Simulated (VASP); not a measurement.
La3In:

```
CELL_PARAMETERS angstrom
5.11000 0.00000 0.00000
0.00000 5.11000 0.00000
0.00000 0.00000 5.11000
ATOMIC_POSITIONS crystal
La 0.00000 0.50000 0.50000
La 0.50000 0.00000 0.50000
La 0.50000 0.50000 0.00000
In 0.00000 0.00000 0.00000
```

| Property | Result |
| --- | --- |
| Program | VASP 6.6.1 |
| Task | relaxation of cell and atoms |
| Functional | PBEsol |
| Potentials or basis | VASP PAW PBE potentials, release 64 (La, In_d) |
| Cutoff | 600 eV |
| k mesh | 8 × 8 × 8 |
| Occupations | methfessel-paxton, width 0.1 eV |
| Spin | no spin polarisation |

At the start: pressure -3.2 GPa; volume 33.36 Å³/atom.

Task: How do energy, volume and symmetry change on relaxing?

Result: Over 3 steps the energy falls by 28.9 meV/atom and the volume is 30.62 Å³/atom (-8.2 %); space group Pm-3m (No. 221, to 0.05 Å).

The path:
```
step  energy change (eV)  largest force (eV/Å)  pressure (GPa)  volume (Å³)
   1              0.0000                0.0000           -3.16       133.43
   2             -0.1136                0.0000            0.51       121.12
   3             -0.1158                0.0000            0.00       122.48
```

Final structure:
```xyz
4
Lattice="4.9662 0.0000 0.0000 0.0000 4.9662 0.0000 0.0000 0.0000 4.9662" Properties=species:S:1:pos:R:3 pbc="T T T"
La    0.0000    2.4831    2.4831
La    2.4831    0.0000    2.4831
La    2.4831    2.4831    0.0000
In    0.0000    0.0000    0.0000
```

Caveat: the PAW data sets were made with another functional, which shifts forces and pressure a little.

The PBEsol cell relaxation behind this (4 atoms in its input) took 4.2 min (wall time) on one MPI rank of Intel Xeon 6975P-C (Granite Rapids). The command was `mpirun -np 1 vasp_std > vasp.out`. The host was shared with other jobs, which can slow a run.
